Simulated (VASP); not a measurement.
Input of a VASP 6.6.1 run:

The input INCAR:

```
SYSTEM = NaS
PREC = Accurate ; ENCUT = 520
EDIFF = 1E-6 ; ISMEAR = 0
SIGMA = 0.1 ; LREAL = .False.
LASPH = .True. ; NELM = 150
ALGO = Normal ; ISIF = 2
LWAVE = .False. ; LCHARG = .False.
ISPIN = 2 ; MAGMOM = 0 1
LORBIT = 11 ; GGA = PE
NBANDS = 18
```

KPOINTS

```
Automatic mesh
0
Gamma
  4 4 4
  0 0 0
```

Contents of POSCAR:

```
NaS
1.0
    0.0000000000      2.8699900000      2.8699900000
    2.8699900000      0.0000000000      2.8699900000
    2.8699900000      2.8699900000      0.0000000000
Na S
1 1
Direct
    0.0000000000      0.0000000000      0.0000000000
    0.5000000000      0.5000000000      0.5000000000
```

Potentials or basis: VASP PAW PBE potentials, release 64 (Na_pv, S).

Run with:

```sh
$ cat potpaw_PBE.64/Na_pv/POTCAR potpaw_PBE.64/S/POTCAR > POTCAR
$ mpirun -np 1 vasp_std > vasp.out
```

Q: What does it give for the band gap on the k mesh?

A: None (metal or under the smearing width).

Q: What does it give for the pressure?

A: -0.2 GPa.

Caveat: the k mesh is coarse (spacing up to 0.47 Å⁻¹), so the values aren't converged.

Timing: the PBE single point behind this (2 atoms in its input) took 21 s on one MPI rank of Intel Xeon Platinum 8259CL (Skylake/Cascade Lake). The host was shared with other jobs, which can slow a run.
